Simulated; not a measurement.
**B2W: equation of state with PBEsol**

B2W:

```
W B
1.0
     3.02000    0.00000    0.00000
    -1.51000    2.61540    0.00000
     0.00000    0.00000    3.05000
W B
1 2
Direct
  0.00000 0.00000 0.00000
  0.66667 0.33333 0.50000
  0.33333 0.66667 0.50000
```

| Quantity | Value |
| --- | --- |
| Program | unnamed code |
| Task | equation of state |
| Functional | PBEsol |
| Potentials or basis | all-electron LAPW, scalar-relativistic |
| Basis error allowed | 0.002 eV/atom |
| k mesh | 10 × 10 × 9 |
| Occupations | fermi-dirac, width 0.05 eV |
| Spin | no spin polarisation |

```json
{
 "Equilibrium volume": "8.64 Å³/atom (rough: see the caveat)",
 "Bulk modulus at fixed shape and positions": "347 GPa (rough)"
}
```

Energy against volume, from the lowest point:
| volume (Å³/atom) | energy (meV/atom) |
| --- | --- |
| 7.548 | 185.75 |
| 7.709 | 130.00 |
| 7.870 | 85.43 |
| 8.030 | 51.02 |
| 8.191 | 25.86 |
| 8.351 | 9.11 |
| 8.512 | 0.00 |

All runs of the series together: 2.1 min on 2 threads of Intel(R) Xeon(R) Processor @ 2.50GHz (Skylake/Cascade Lake), on a shared host.

Caveat: the minimum lies near or beyond the end of the volumes run; the cell was scaled at fixed shape and fractional positions, which overstates the stiffness of a crystal with free parameters, most of all of layers and chains. Spin-orbit coupling is left out, which matters for the levels of W.
